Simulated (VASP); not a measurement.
# TiSe₂, electron localisation function: which settings are enough?

TiSe₂, P-3m1 (no. 164), 3 atoms in the cell. LDA, electron localisation function; PAW potentials Se, Ti_sv (LDA set). VASP 6.6.1.

Wanted: ELF midway between neighbours within 0.01; largest ELF farther than 0.7 Å from a nucleus within 0.02.

ELF midway between neighbours: taken midway between the nearest atoms of each pair of elements, bonded or not: Se-Ti (2.55 Å), Se-Se (3.54 Å), Ti-Ti (3.54 Å). Largest ELF farther than 0.7 Å from a nucleus: the largest value farther than 0.7 Å from every nucleus, which can lie in a semicore shell.

POSCAR:
```
TiSe2
1.0
    3.5360000000      0.0000000000      0.0000000000
   -1.7680000000      3.0622658278      0.0000000000
    0.0000000000      0.0000000000      6.0040000000
Se Ti
2 1
Direct
    0.6666666667      0.3333333333      0.7448000000
    0.3333333333      0.6666666667      0.2552000000
    0.0000000000      0.0000000000      0.0000000000
```

The series start from Cutoff ENCUT (eV): 500; k mesh: 6 × 6 × 3; PREC: Accurate; SCF threshold EDIFF (eV): 1e-6; LREAL: no. Each series keeps the choices made before it, and each single choice may use up half of a tolerance.

## Cutoff ENCUT (eV)

| Cutoff ENCUT (eV) | ELF midway between neighbours, largest deviation | Largest ELF farther than 0.7 Å from a nucleus | SCF iterations | Time (s) |
|---|---|---|---|---|
| 250 | 0.010 | 0.915 | 15 | 2.8 |
| 300 | 0.005 | 0.916 | 15 | 3.8 |
| 350 | 0.004 | 0.916 | 15 | 3.8 |
| 400 | 0.003 | 0.917 | 15 | 4.5 |
| 500 | 0.004 | 0.917 | 15 | 4.5 |
| 600 | 0.004 | 0.916 | 16 | 5.8 |
| 750 (reference) | 0.000 | 0.916 | 16 | 7.4 |

Chosen: 350, the loosest value from which every tighter one stays within half of the tolerance.

## k mesh

| k mesh | ELF midway between neighbours, largest deviation | Largest ELF farther than 0.7 Å from a nucleus | SCF iterations | Time (s) |
|---|---|---|---|---|
| 3 × 3 × 2 | 0.010 | 0.916 | 21 | 2.2 |
| 4 × 4 × 2 | 0.009 | 0.916 | 15 | 1.9 |
| 5 × 5 × 3 | 0.004 | 0.915 | 15 | 2.5 |
| 6 × 6 × 3 | 0.002 | 0.916 | 15 | 3.8 |
| 8 × 8 × 4 | 0.002 | 0.913 | 15 | 5.0 |
| 10 × 10 × 5 | 0.000 | 0.914 | 15 | 7.8 |
| 13 × 13 × 7 (reference) | 0.000 | 0.914 | 15 | 16 |

Chosen: 5 × 5 × 3.

## PREC

| PREC | ELF midway between neighbours, largest deviation | Largest ELF farther than 0.7 Å from a nucleus | SCF iterations | Time (s) |
|---|---|---|---|---|
| Normal | 0.009 | 0.915 | 15 | 2.0 |
| Accurate (reference) | 0.000 | 0.915 | 15 | 2.5 |

Chosen: Accurate; the one before it in the list is off by more than half of the tolerance.

## SCF threshold EDIFF (eV)

| SCF threshold EDIFF (eV) | ELF midway between neighbours, largest deviation | Largest ELF farther than 0.7 Å from a nucleus | SCF iterations | Time (s) |
|---|---|---|---|---|
| 0.001 | 0.001 | 0.915 | 11 | 2.2 |
| 0.0001 | 0.000 | 0.915 | 13 | 2.4 |
| 1e-5 | 0.000 | 0.915 | 13 | 3.0 |
| 1e-6 | 0.000 | 0.915 | 15 | 2.5 |
| 1e-7 (reference) | 0.000 | 0.915 | 16 | 2.5 |

Chosen: 0.001.

## LREAL

| LREAL | ELF midway between neighbours, largest deviation | Largest ELF farther than 0.7 Å from a nucleus | SCF iterations | Time (s) |
|---|---|---|---|---|
| no | 0.000 | 0.915 | 11 | 2.2 |
| Auto | 0.000 | 0.915 | 11 | 2.6 |

Chosen: no; no other choice that stays within half of the tolerance saves 30 % of the time.

## All choices together

| Input | ELF midway between neighbours, largest deviation | Largest ELF farther than 0.7 Å from a nucleus | Time (s) |
|---|---|---|---|
| program defaults, k points 0.5 per Å apart (naive) | 0.010 | 0.911 | 1.7 |
| chosen settings | 0.006 | 0.915 | 2.2 |
| reference settings throughout | 0.000 | 0.914 | 39 |

The tolerance is met.

Values of the reference run: ELF midway between neighbours: 0.5402, 0.1666, 0.2515.

## The input

INCAR:
```
PREC = Accurate
ENCUT = 350
EDIFF = 0.001
ISMEAR = 0
SIGMA = 0.02
LASPH = True
LREAL = False
ALGO = Normal
NELM = 120
LWAVE = False
LCHARG = False
NBANDS = 19
GGA = CA
LMAXMIX = 4
LELF = True
NPAR = 1
```

KPOINTS:
```
Automatic mesh
0
Gamma
  5 5 3
  0 0 0
```

Commands:
```
cat potpaw_LDA.64/Se/POTCAR potpaw_LDA.64/Ti_sv/POTCAR > POTCAR
mpirun -np 4 vasp_std > vasp.out
```

The naive input happens to agree within the tolerance here, in 1.7 s.

The chosen input took VASP 6.6.1 2.2 s on 4 cores (Intel Xeon Platinum 8488C (Sapphire Rapids)), a shared host.

## An input that fails: ELF asked with k-point parallelism

VASP's message: ELF: KPAR>1 not implemented, sorry.

Changes against the starting input:
```
+ KPAR = 2
```
